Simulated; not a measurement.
A generator proposed this cell of GeF₂.

```
CELL_PARAMETERS angstrom
4.50775 0.00000 0.00000
0.00000 2.87803 1.85027
0.00000 -2.87803 1.85027
ATOMIC_POSITIONS crystal
Ge 0.00000 0.57803 0.57803
F 0.00000 0.49112 0.14024
F 0.00000 0.14024 0.49112
```

Theory: DFT PBE, scalar-relativistic, plane waves, PAW. Plane waves to 420 eV, a k mesh through Γ of 4×6×6 on the computed 3-atom cell and Gaussian smearing (0.10 eV); no spin polarisation.

Formation energies are uncorrected and refer to the elements' standard structures at the same level (F₂ as a molecule).

Q: What does a single point on this coarse mesh give?

A: The pressure is 116.7 GPa (the mean over three directions, positive in compression), the largest force is 34.34 eV/Å, and the energy is +1.70 eV/atom against the elements. The shortest distance is 1.40 Å, so close that the PAW spheres overlap strongly and these values are rough.

Q: Is it a good guess?

A: A poor one: relaxing gains about 3.6 eV/atom in 86 ionic steps and ends at −1.902 eV/atom on the finer mesh. The symmetry stays Amm2 (No. 38). The volume per atom grows by 160.9 %, from 16.0 to 41.8 Å³. The shortest distance goes from 1.40 Å (Ge–F) to 1.80 Å (Ge–F). Conventional cell: a = 5.487 Å, b = 7.221 Å, c = 6.322 Å. Ge has 2 F at 1.80 Å; F is surrounded by 1 Ge at 1.80 Å.

The last run used a 4×6×6 mesh (in the run's order of axes) for its 3-atom cell and Gaussian smearing of 0.02 eV. Weakly bound directions are ill-defined at this level, which has no dispersion term. The relaxation can't lower the symmetry of the start, and the grade says only how near the guess is to its own end. Symmetry constrained the relaxation, so the result can be a saddle point. Another cell of GeF2 relaxed alike, in P2_12_12_1 (a cell as deposited in COD), lies 192 meV/atom lower, so this cell isn't the stable form at this level.

Wall time of the runs, where recorded: PBE single point (3 atoms), 3.1 s; PBE cell relaxation (4 runs, 3 to 12 atoms), 15 s to 8.7 min each. They ran on one thread of Intel Xeon Platinum 8259CL (Skylake/Cascade Lake). Launch command: `dft run input.yaml --threads 1 --pin off --max-ram 2560MiB --backend cpu --events-out ev --progress --plain --runs-dir out`. Each time covers all that its run computed. The hosts were shared, and the program was a development build.
